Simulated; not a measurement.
# Cs2S with oxygen replacing S: which input changes reach the field gradients?

Cell: a supercell of Cs2S (space group Pnma) built from a COD entry, with all atoms left at the host's positions.

Space group Cm (No. 8); a = 17.1420, b = 10.7660, c = 13.4652 Å, β = 129.53°.

```
site  Wyckoff  site symmetry       x       y       z
 Cs1       2a              m  0.0248  0.0000  0.8252
 Cs2       2a              m  0.0248  0.5000  0.8252
 Cs3       4b              1  0.5504  0.2500  0.3252
 Cs5       2a              m  0.6996  0.0000  0.6748
 Cs6       2a              m  0.6996  0.5000  0.6748
 Cs7       4b              1  0.2252  0.2500  0.1748
 Cs9       2a              m  0.2628  0.5000  0.4257
Cs10       2a              m  0.7628  0.5000  0.4257
Cs11       4b              1  0.9130  0.2500  0.9257
Cs13       2a              m  0.8371  0.5000  0.0743
Cs14       2a              m  0.3370  0.5000  0.0743
Cs15       4b              1  0.4873  0.2500  0.5743
   O       2a              m  0.0531  0.5000  0.1121
 S18       2a              m  0.5531  0.5000  0.1121
 S19       4b              1  0.8091  0.2500  0.6121
 S21       2a              m  0.4409  0.0000  0.3879
 S22       2a              m  0.4410  0.5000  0.3879
 S23       4b              1  0.6970  0.2500  0.8879
```

One atom of each set is listed; the run and its k-mesh use a cell of 24 atoms with edges of 11.70, 13.47, 10.12 Å.

Reference run. Level of theory: DFT, PBE, plane waves and PAW, scalar-relativistic, 420 eV cutoff, Γ-centred 2×2×2 k-points, Fermi–Dirac smearing 0.01 eV.

It gives V_zz (10²¹ V/m²) O 0.63 (η 0.74), Cs13 -6.67 (η 0.55), S21 -0.97 (η 0.78), among others. Each of these runs changes the input as listed (caps on SCF iterations aside):

A. scf.mixing.preconditioner: not typed → none
B. scf.mixing.algorithm: not typed → msr1; scf.mixing.beta: not typed → 0.7; scf.mixing.ndim: not typed → 2; scf.occupations.width: 0.01 → not typed; scf.occupations.method: fermi_dirac → tetrahedron

(1) How does each run end, and how far do the gradients move?

Answers

(1) 

```
run   O V_zz (η)  Cs13 V_zz (η)  S21 V_zz (η)  largest change of a gradient tensor, all atoms       note
  A  0.63 (0.74)   -6.67 (0.55)  -0.97 (0.78)                                            0.00  converged
  B  0.63 (0.74)   -6.67 (0.55)  -0.97 (0.78)                                            0.00  converged
```

None of them moves a gradient tensor by more than 0.01.

On the reference run: The defect repeats with the cell of 24 atoms, so it feels its images: sites between two images don't show the values beside a lone defect, and zeros or small values of η there can come from the images' arrangement. Cs and S carry a gradient in the pure host already, so the values there aren't the defect's effect alone. Without spin–orbit coupling (the program notes it for Cs) the gradients can shift by some per cent, and by up to a factor of two, as the program warns. The neighbours have not yet relaxed around the defect (largest force 0.47 eV/Å), so a real crystal will differ.

Time and hardware: 3 timed runs behind this (inputs of 24 atoms) took 87 to 93 s of wall time each, on one thread of Arm Neoverse V1. Launch command: `dft run input.yaml --threads 1 --pin off --max-ram 3072MiB --backend cpu --events-out ev --progress --plain --runs-dir out`. The machines were shared with other jobs. The program was a development build.
